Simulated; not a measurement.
**HfN: a sublattice moved along a line**

All numbers below come from an electronic-structure code, DFT PBEsol, scalar-relativistic, plane waves, PAW. Cutoff 420 eV, Γ-centred 18×18×10 k-points, Gaussian smearing of 0.15 eV. Spin–orbit coupling is left out, which can shift energies with elements as heavy as these. No spin polarisation. Energies are free energies at this smearing, counted from the undisturbed cell; pressure is positive in compression.

Zero of the scan (relaxed at this level; this form isn't the usual structure):

```
Hf N
1.0
     3.12771    0.00000    0.00000
    -1.56385    2.70867    0.00000
     0.00000    0.00000    5.39094
Hf N
2 2
Direct
  0.66667 0.33333 0.75000
  0.33333 0.66667 0.25000
  0.00000 0.00000 0.00000
  0.00000 0.00000 0.50000
```

Every Hf atom is moved by x along the Cartesian unit vector (-0.500, -0.866, 0.000); the cell and all other atoms stay fixed. The cell is metallic on the mesh throughout.

Question: Over the sampled range (-0.3000 to 0.2250), is the undisturbed cell the lowest point?

Answer: Yes, every other sampled point lies higher.

The scan:

| x (Å) | ΔE (meV/cell) |
| --- | --- |
| -0.3000 | 962.6 |
| -0.1500 | 233.7 |
| 0.0000 | 0.0 |
| 0.0750 | 58.3 |
| 0.2250 | 531.9 |

Cost: 5 of the runs behind this (PBEsol single point; inputs of 4 atoms) took 30 to 76 s of wall time each (median 68 s), on 1 to 2 threads of AMD EPYC (Zen 3) or Intel Xeon Platinum 8375C (Ice Lake). The hosts were shared, and the program was a development build.
